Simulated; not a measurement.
**Ti2Pd under changes of volume**

One of the cells (15.999 Å³/atom); the others are scaled copies at fixed shape and fractional positions:

```
CELL_PARAMETERS angstrom
-1.54500 1.54500 5.02700
1.54500 -1.54500 5.02700
1.54500 1.54500 -5.02700
ATOMIC_POSITIONS crystal
Pd 0.00000 0.00000 0.00000
Ti 0.66000 0.66000 0.00000
Ti 0.34000 0.34000 0.00000
```

- Program: an electronic-structure code
- Functional: PBE
- Potentials or basis: all-electron LAPW, scalar-relativistic
- Cutoff: 261 eV (chosen from the basis error)
- Basis error allowed: 0.001 eV/atom
- k mesh: 12 × 12 × 12
- Occupations: fermi-dirac, width 0.05 eV
- Spin: no spin polarisation

```tsv
volume (Å³/atom)	energy over the lowest point (meV/atom)	pressure (GPa)	largest force (eV/Å)
15.039	48.14	13.4	0.957
15.359	?	?	?
15.679	10.40	5.8	0.799
15.999	2.13	2.6	0.731
16.319	0.00	-0.3	0.671
16.639	3.41	-3.0	0.616
16.959	11.80	-5.3	0.566
```

**Question.** What does the run at 15.359 Å³/atom give?

**Answer.** Energy over the lowest point 25.48 meV/atom; pressure 9.4 GPa; largest force 0.874 eV/Å.

Worked out: A Birch-Murnaghan fit of order 3 (a polynomial in V^(-2/3)) to the other rows has its minimum at 16.28 Å³/atom with B0 = V·E''(V) = 143 GPa and B' = 4.3 at fixed shape and positions, which overstates the stiffness. It gives 25.48 meV/atom at 15.359 Å³/atom, against the run's 25.48, and -dE/dV = 9.4 GPa, against 9.4.

Energies are extrapolated to zero smearing.

Cost: 7 timed runs behind this (PBE single point; inputs of 3 atoms) took 13 to 15 s of wall time each (median 14 s), on 2 threads of AMD EPYC 9R45 (Zen 5). Launch command: `dft run input.yaml --threads 2 --pin off --max-ram 6144MiB --backend cpu --events-out ev --progress --plain --runs-dir out`. The hosts were shared, so the times are rough. The program was a development build.
